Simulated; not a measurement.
Na₂SnF₆ — quadrupolar parameters

The cell is a Materials Project structure (computed, not necessarily an observed phase), atoms as given.

```yaml
crystal:
  lattice:
    - [5.02261, 0.00000, 0.00000]
    - [0.00000, 5.02261, 0.00000]
    - [0.00000, 0.00000, 10.03062]
  atoms:
    - { symbol: Na, position: [0.00000, 0.00000, 0.33620] }
    - { symbol: Na, position: [0.50000, 0.50000, 0.83620] }
    - { symbol: Na, position: [0.00000, 0.00000, 0.66380] }
    - { symbol: Na, position: [0.50000, 0.50000, 0.16380] }
    - { symbol: Sn, position: [0.00000, 0.00000, 0.00000] }
    - { symbol: Sn, position: [0.50000, 0.50000, 0.50000] }
    - { symbol: F, position: [0.72083, 0.72083, 0.00000] }
    - { symbol: F, position: [0.77917, 0.22083, 0.50000] }
    - { symbol: F, position: [0.22083, 0.77917, 0.50000] }
    - { symbol: F, position: [0.27917, 0.27917, 0.00000] }
    - { symbol: F, position: [0.68774, 0.68774, 0.35374] }
    - { symbol: F, position: [0.31226, 0.31226, 0.35374] }
    - { symbol: F, position: [0.31226, 0.31226, 0.64626] }
    - { symbol: F, position: [0.18774, 0.81226, 0.14626] }
    - { symbol: F, position: [0.81226, 0.18774, 0.14626] }
    - { symbol: F, position: [0.81226, 0.18774, 0.85374] }
    - { symbol: F, position: [0.18774, 0.81226, 0.85374] }
    - { symbol: F, position: [0.68774, 0.68774, 0.64626] }
```

Sites (sets of like atoms) are named by element and the number of their first atom in this list.

Method: Kohn–Sham DFT, r2SCAN, plane waves and PAW, scalar-relativistic, 500 eV cutoff, Γ-centred 4×4×2 k-points, Fermi–Dirac smearing 0.02 eV.

Conventions: |V_zz| ≥ |V_yy| ≥ |V_xx|, η = (V_xx − V_yy)/V_zz, C_Q = eQV_zz/h. Directions are in the Cartesian axes of the cell vectors above, for the atom listed; none is given where the gradient is under 0.02 or η is above 0.95.

```csv
site,first atom,first shell,V_zz (10²¹ V/m²),η,"direction of V_zz (x, y, z)"
Na,1,6 F at 2.22–2.33 Å,-0.50,0.91,0.71 0.71 0.00
Sn,5,6 F at 1.98 Å,3.19,0.98,–
F7,7,"1 Sn at 1.98 Å, 2 Na at 2.27 Å",11.44,0.14,0.71 0.71 0.00
F11,11,"1 Sn at 1.98 Å, 2 Na at 2.22–2.33 Å",11.16,0.16,-0.45 -0.45 0.77
```

At F7 and F11 V_zz points along its shortest bond, to Sn (within 3°) in each case.

Without spin–orbit coupling (the program notes it for Sn) the gradients can shift by some per cent, and by up to a factor of two, as the program warns. With these PAW files V_zz is typically within 2 to 3 % of all-electron values, but misses above 10 % occur on Sn. Where η is near 1 the sign of V_zz means little.

Cost: the run behind this (18 atoms in its input) took 78 s (wall time) on one thread of Intel Xeon Platinum 8488C (Sapphire Rapids). Command: `dft run input.yaml --threads 1 --pin off --max-ram 2560MiB --backend cpu --events-out ev --progress --plain --runs-dir out`. The host was shared with other jobs. The program was a development build.
